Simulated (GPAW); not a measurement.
Runs of GPAW 26.7.0 on GaN. The structure is hexagonal, space group P6_3mc (No. 186). The conventional cell has a = 3.180 Å, b = 3.180 Å, c = 5.166 Å, α = 90.00°, β = 90.00°, γ = 120.00°. Ga (site symmetry 3m) has 4 N at 1.94 to 1.95 Å as nearest neighbours. N (site symmetry 3m) is surrounded by 4 Ga at 1.94 to 1.95 Å. 

```tsv
task	level	potentials or basis	spin	cell	optimizer	fmax	max steps	target pressure	band path	gap on the mesh (eV)	pressure (GPa)	relaxed volume (Å³/atom)	largest force (eV/Å)
relaxation of cell and atoms	RPBE+D3(BJ)	the program's PAW data sets (release 1.2.1) made for this functional, pw	off	relaxed to 1 GPa	BFGS	0.05 eV/Å	100	1 GPa	-	2.17	1.0	-	0.01
relaxation of cell and atoms	MS2	GPAW PAW data sets (gpaw-data 1.2.1), pw	off	relaxed	BFGS	0.01 eV/Å	40	-	-	(c)	0.0	11.82	-
relaxation of cell and atoms	mBEEF	GPAW PAW data sets (gpaw-data 1.2.1), pw	off	relaxed	BFGS	0.05 eV/Å	40	-	-	(d)	-0.1	11.73	0.03
band structure	PW91	PAW data sets generated in the run's folder for this functional, pw	SOC, no magnetisation	as given	-	-	-	-	GMKGALHA,LM,KH	2.08	(a)	-	0.18
band structure	revPBE	the program's PAW data sets (release 1.2.1) made for this functional, pw	SOC, no magnetisation	as given	-	-	-	-	GMKGALHA,LM,KH	2.10	18.4	-	(b)
```

Alike in all rows: k mesh 7 × 7 × 4; cutoff (eV) 800; smearing fermi-dirac 0.05 eV.

Task: Estimate the missing entries.

Result: (a) 14.3; (b) 0.19; (c) 1.79; (d) 2.26.

Caveats: the data sets keep Ga 3d, Li 1s and Be 1s frozen, and some such compounds lay over 1.5 % in volume off other programs; the real-space grid changes only in steps as the cell moves (some runs); the PAW data sets were made with another functional, which shifts forces and pressure a little (some runs); spin-orbit coupling was added after a scalar SCF, so levels and gaps hold it while energy, forces, pressure and moments don't (some runs); this program's spin-orbit splittings come out too wide for heavy elements (some runs); so large a pressure means that the cell lies far from this level's equilibrium, or that cutoff or potentials fall short (some runs).

A k mesh can miss the band edges, and rows without SOC leave out spin-orbit coupling on Ga.

Runs at the PBE level aren't shown here.

Wall-clock times with 4 atoms in the input: PW91 band structure, 68 s; revPBE band structure, 77 s; RPBE+D3(BJ) cell relaxation, 92 s; mBEEF cell relaxation, 11 min; MS2 cell relaxation, 13 min. They ran on one thread of Arm Neoverse V1. This isn't a like-for-like benchmark. The hosts were shared with other jobs, which can slow a run.
